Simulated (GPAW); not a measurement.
Input of a GPAW 26.7.0 run:

The input run.py:

```python
from ase import Atoms
from ase.filters import FrechetCellFilter
from ase.io import write
from ase.optimize import BFGS
from ase.units import GPa
from gpaw import GPAW, PW

atoms = Atoms(['Hf', 'N'],
              cell=[[0.0, 2.256, 2.256],
                    [2.256, 0.0, 2.256],
                    [2.256, 2.256, 0.0]],
              scaled_positions=[[0.0, 0.0, 0.0],
                                [0.5, 0.5, 0.5]],
              pbc=True)

calc = GPAW(mode=PW(800),
            xc='PBE',
            kpts={'size': (10, 10, 10), 'gamma': True},
            occupations={'name': 'fermi-dirac', 'width': 0.05},
            nbands=19,
            convergence={'density': 1e-05, 'forces': 0.0001},
            maxiter=150,
            txt='gpaw.txt')
atoms.calc = calc
opt = BFGS(FrechetCellFilter(atoms, scalar_pressure=2 * GPa), trajectory='relax.traj', logfile='-')
done = opt.run(fmax=0.02, steps=60)
calc.write('gs.gpw')
write('result.traj', atoms)
print('Converged:', done)
print('Cell:', atoms.cell.cellpar().round(4))
print('Volume:', round(atoms.get_volume(), 4))
print(atoms.get_scaled_positions().round(5))
```

Potentials or basis: GPAW PAW data sets (gpaw-data 1.2.1), pw.

Command:

```bash
$ OMP_NUM_THREADS=1 python run.py
```

(1) Predict the relaxed volume.

(2) Predict the space group after relaxing (to 0.05 Å).

(3) What does it give for the band gap on the k mesh?

(4) Predict the relaxed cell.

Results:

(1) 11.67 Å³/atom.

(2) Fm-3m (No. 225).

(3) none (metal or under the smearing width).

(4) a = 3.208 Å, b = 3.208 Å, c = 3.208 Å, α = 60.00°, β = 60.00°, γ = 60.00°.

Caveat: the real-space grid changes only in steps as the cell moves.

The PBE cell relaxation behind this (2 atoms in its input) took 61 s on one thread of Arm Neoverse V1. The host was shared, so the time is rough.
